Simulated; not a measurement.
What is wrong with this input? (TiPt)

Intended: TiPt, PBE, plane waves and PAW. The input:

```yaml
crystal:
  lattice:
    - [1.689132984, 0.0, 0.0]
    - [0.0, 1.689132984, 0.0]
    - [0.0, 0.0, 1.689132984]
  atoms:
    - { symbol: Ti, position: [0.5, 0.5, 0.5] }
    - { symbol: Pt, position: [0.0, 0.0, 0.0] }
basis:
  ecutwfc: 420
kpoints:
  mp_grid: { grid: [14, 14, 14] }
hamiltonian:
  xc: pbe
scf:
  occupations: { method: gaussian, width: 0.1 }
output:
  forces: true
  stress: true
  eigenvalues: true
```

The program printed (HF is the Harris–Foulkes energy, dr2 the density residual in eV):

```text
Pseudopotential: Pt, paw, valence charge 18, recommended cutoff 420 eV (normal)
Crystal: 2 atoms, lattice volume = 4.819 Å³
Basis set: ecut = 420 eV, 81 PW (Γ), exchange–correlation on 24×24×24 points (8 copies of the dense FFT grid, shifted against one another)
Bands: 19, of which v1, the nominal top of the filled ones, is band 15 counted from 1 (14 counted from 0)
Symmetry: 48 space group operations
Space group: Pm-3m (ITA 221), of the structure as read, at distance tolerance 1.7e-5 Å
k-points: 120 of 2744
Initial density: superposition of atomic densities, corrected by the library's trained network
SCF iter   1: HF=-14881.721200 eV  Δρ=4.08e0  dr2=3.73e2
SCF iter   2: HF=-14749.021290 eV  Δρ=6.09e-1  dr2=3.24e0
SCF iter   3: HF=-14742.685514 eV  Δρ=1.65e-1  dr2=4.90e-1
SCF iter   4: HF=-14742.689147 eV  Δρ=4.64e-2  dr2=5.50e-2
SCF iter   5: HF=-14742.659742 eV  Δρ=1.29e-2  dr2=4.53e-3
SCF iter   6: HF=-14742.658753 eV  Δρ=2.01e-3  dr2=9.74e-5
SCF iter   7: HF=-14742.658744 eV  Δρ=2.59e-4  dr2=1.71e-6
SCF iter   8: F=-14742.658744 eV  HF=-14742.658744 eV  Δρ=3.49e-5  dr2=3.63e-8
SCF 1 converged in 8 iterations: F = -14742.658744 eV  dr2 = 3.63e-8
SCF converged after 8 iterations
Free energy (F): -14742.658744 eV
E sigma→0 (E₀):  -14742.657187 eV
Entropy (-TS):   -0.003114 eV (-1.557 meV/atom)
Fermi energy:    126.787039 eV
--- Forces (eV/Å), atoms counted from 1 ---
  atom   1  Ti     0.00000000     0.00000000    -0.00000000
  atom   2  Pt    -0.00000000     0.00000000     0.00000000
--- Stress (GPa, compression-positive) ---
    17607.765909       0.000000       0.000000
        0.000000   17607.765909       0.000000
        0.000000       0.000000   17607.765909
  P = ⅓ Tr σ = 17607.7659 GPa (176077.659 kbar)
```

Question: The run finished without an error. What is wrong all the same?

Answer: The fault is lattice vectors converted from bohr twice. Every length is 0.529 of its true value, so the cell is crushed to 15 % of its volume. The cure is the vectors in angstrom.

The change to the input:

```diff
 crystal:
   lattice:
-    - [1.689132984, 0.0, 0.0]
-    - [0.0, 1.689132984, 0.0]
-    - [0.0, 0.0, 1.689132984]
+    - [3.192, 0.0, 0.0]
+    - [0.0, 3.192, 0.0]
+    - [0.0, 0.0, 3.192]
```

Result of the mended run: a pressure of -2.13 GPa, no gap. The faulty run's energy lay 141 eV per atom higher.

Of two timed runs behind this (PBE single point; inputs of 2 atoms), the shorter took 0.87 s of wall time and the longer 1.9 s, on 2 threads (processor not recorded). The program was a development build.
